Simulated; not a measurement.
Crystal: TiSeS.

```
Se Ti S
1.0
     3.48827    0.00000    0.00000
    -1.74413    3.02093    0.00000
     0.00000    0.00000    6.18189
Se Ti S
1 1 1
Direct
  0.66667 0.33333 0.24321
  0.33333 0.66667 0.98598
  0.00000 0.00000 0.77081
```

The cell comes from a database or a generator and needn't be the stable form of this composition.

```yaml
Program: an electronic-structure code
Task: relaxation of cell and atoms
Functional: PBEsol
Potentials_or_basis: built-in PAW
Cutoff: "420 eV (not typed: the program's choice for these potentials)"
k_mesh: 9 × 9 × 5
Occupations: fermi-dirac, width 0.05 eV
Spin: no spin polarisation
```

At the start: volume 21.71 Å³/atom.

**Question.** How do energy, volume and symmetry change on relaxing?

**Answer.** It ends after 7 steps and the volume is 19.71 Å³/atom (-9.2 %); space group P3m1 (No. 156, to 0.05 Å).

Step by step:
| step | energy change (eV) | largest force (eV/Å) | volume (Å³) |
| --- | --- | --- | --- |
| 1 | 0.0000 | 0.1532 | 65.14 |
| 2 | -0.0238 | 0.2569 | 59.13 |
| 3 | -0.0420 | 0.1023 | 60.24 |
| 4 | -0.0449 | 0.0404 | 59.62 |
| 5 | -0.0454 | 0.0090 | 59.00 |
| 6 | -0.0454 | 0.0005 | 59.14 |
| 7 | -0.0449 | 0.0005 | 59.14 |

Final structure:
```
CELL_PARAMETERS angstrom
3.40909 0.00000 0.00000
-1.70455 2.95236 0.00000
0.00000 0.00000 5.87556
ATOMIC_POSITIONS crystal
Se 0.66667 0.33333 0.26038
Ti 0.33333 0.66667 0.98493
S 0.00000 0.00000 0.75469
```

Caveat: the plane-wave basis is chosen anew once the cell has moved, so the energies of steps on either side of that aren't comparable; this functional lacks dispersion, which binds the layers, so the pressure and a relaxed spacing across them are unreliable; the PAW data sets come from PBE, with cores solved anew for the run's functional, which leaves a small shift of forces and pressure.

Time and hardware: the PBEsol cell relaxation behind this (3 atoms in its input) took 24 s of wall time on 2 threads of Arm Neoverse V2, with a peak memory of 0.42 GiB. The command was `dft run input.yaml --threads 2 --pin off --max-ram 5632MiB --backend cpu --events-out ev --progress --plain --runs-dir out`. The host was shared, so the time is rough. The program was a development build.
